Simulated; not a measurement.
The system is Pt.

```
Pt
1.0
    -1.58422    1.58422    1.58422
     1.58422   -1.58422    1.58422
     1.58422    1.58422   -1.58422
Pt
1
Direct
  0.00000 0.00000 0.00000
```

This isn't the form of Pt at room conditions, which is fcc.

Base run:

| Property | Result |
| --- | --- |
| Program | unnamed code |
| Functional | r2SCAN |
| Potentials or basis | all-electron LAPW, scalar-relativistic |
| Cutoff | 277 eV |
| Density cutoff | 1108 eV |
| Basis error allowed | 0.001 eV/atom |
| k mesh | 12 × 12 × 12 |
| Occupations | fermi-dirac, width 0.05 eV |
| Spin | no spin polarisation |

Its results: pressure -6.8 GPa.

**Question.** The run is repeated on the same cell with these changes: functional from r2SCAN to PBEsol. What comes out?

**Answer.** Pressure -11.2 GPa.

Not every run made on this cell is shown here.

Run times: of two timed runs behind this, the shorter needed 14 s of wall time and the longer 15 s, on one thread of Arm Neoverse V2 or Intel Xeon Platinum 8375C (Ice Lake). The hosts were shared with other jobs. The program was a development build.
